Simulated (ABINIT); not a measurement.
A run of ABINIT 10.8.3 (patched build) is set up as follows.

Contents of run.abi:

```
# Pseudopotentials
pp_dirpath "./"
pseudos "Si.upf, O.upf"

# Structure
acell 7.9995300493 7.9995300493 5.089967868
rprim
     1.0000000000     0.0000000000     0.0000000000
     0.0000000000     1.0000000000     0.0000000000
     0.0000000000     0.0000000000     1.0000000000
ntypat 2
znucl 14 8
natom 6
typat 1 1 2 2 2 2
xcart
     0.0000000000     0.0000000000     0.0000000000
     2.1165845000     2.1165845000     1.3467475000
     3.4154858428     0.8176831572     1.3467475000
     1.2989013428     1.2989013428     0.0000000000
     0.8176831572     3.4154858428     1.3467475000
     2.9342676572     2.9342676572     0.0000000000 Angstrom

# Plane-wave basis
ecut 35.0

# k points
kptopt 1
ngkpt 4 4 8
nshiftk 1
shiftk 0.0 0.0 0.0

# Exchange and correlation
ixc 11

# Bands and occupations
nband 20
occopt 3
tsmear 0.05 eV

# SCF cycle
nstep 100
tolvrs 1.0e-10

# Output
iomode 3
prtwf 0
prteig 0
prtebands 0
enunit 2
prtden 1
prtvha 1
prtvclmb 1
prtpot 1
prtelf 1
```

Potentials or basis: PseudoDojo NC SR PBE v0.4.1 standard.

Command:

```console
$ mpirun --bind-to none -np 4 abinit run.abi > log 2>&1
```

Estimate the band gap on the k mesh.

5.08 eV, direct.

Predict the largest force.

0.029 eV/Å.

Forces on the atoms (eV/Å):
```
Si   0.000  0.000  0.000
Si   0.000  0.000  0.000
O    0.020 -0.020  0.000
O    0.020  0.020  0.000
O   -0.020  0.020  0.000
O   -0.020 -0.020  0.000
```

 PBE gaps usually lie below the measured ones, often by a third to a half.

The PBE single point behind this (6 atoms in its input) needed 13 s of wall time on 4 MPI ranks of Intel Xeon 6975P-C (Granite Rapids). The host was shared, so the time is rough.
